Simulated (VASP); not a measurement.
VSe2:

```
CELL_PARAMETERS angstrom
3.35500 0.00000 0.00000
-1.67750 2.90552 0.00000
0.00000 0.00000 6.13400
ATOMIC_POSITIONS crystal
Se 0.66667 0.33333 0.75000
Se 0.33333 0.66667 0.25000
V 0.00000 0.00000 0.00000
```

```yaml
Program: VASP 6.6.1
Task: single point
Functional: PBE
Potentials_or_basis: VASP PAW PBE potentials, release 64 (Se, V_sv)
Cutoff: 520 eV
k_mesh: 9 × 9 × 5
Occupations: fermi-dirac, width 0.05 eV
Spin: collinear spin, ferromagnetic start
Starting_moments: "[0.0, 0.0, 2.0] μB"
```

On this cell: pressure 3.1 GPa; largest force 0.384 eV/Å; net moment 0.69 μB per cell; site moments Se -0.04; V +0.71 μB; band gap on the k mesh none (metal or under the smearing width).

The same run follows on a disturbed copy (atoms moved at random, drawn with an rms of 0.05 Å):

```
CELL_PARAMETERS angstrom
3.35500 0.00000 0.00000
-1.67750 2.90552 0.00000
0.00000 0.00000 6.13400
ATOMIC_POSITIONS crystal
Se 0.66812 0.31242 0.75571
Se 0.33643 0.66243 0.24805
V 0.01319 0.00312 0.99126
```

Problem. What changes?

Solution. The energy (extrapolated to zero smearing) moves by +25.0 meV/atom; pressure 4.9 GPa; largest force 1.368 eV/Å; net moment 0.71 μB per cell; site moments Se -0.03, -0.05; V +0.72 μB; band gap on the k mesh none (metal or under the smearing width).

Forces on the atoms (eV/Å):
```
Se  -0.046  0.371 -1.316
Se   0.087 -0.037  0.188
V   -0.041 -0.334  1.128
```

Stress tensor (GPa, compression positive):
```
 4.39 -0.12  0.52
-0.12  3.03 -1.52
 0.52 -1.52  7.35
```

Caveats: this functional lacks dispersion, which binds the layers, so the pressure and a relaxed spacing across them are unreliable (some runs).

Run times: of two timed runs behind this (PBE single point; inputs of 3 atoms), the shorter took 98 s of wall time and the longer 6.4 min, on one MPI rank of AMD EPYC 9R45 (Zen 5). Launch command: `mpirun -np 1 vasp_std > vasp.out`. The hosts were shared with other jobs.
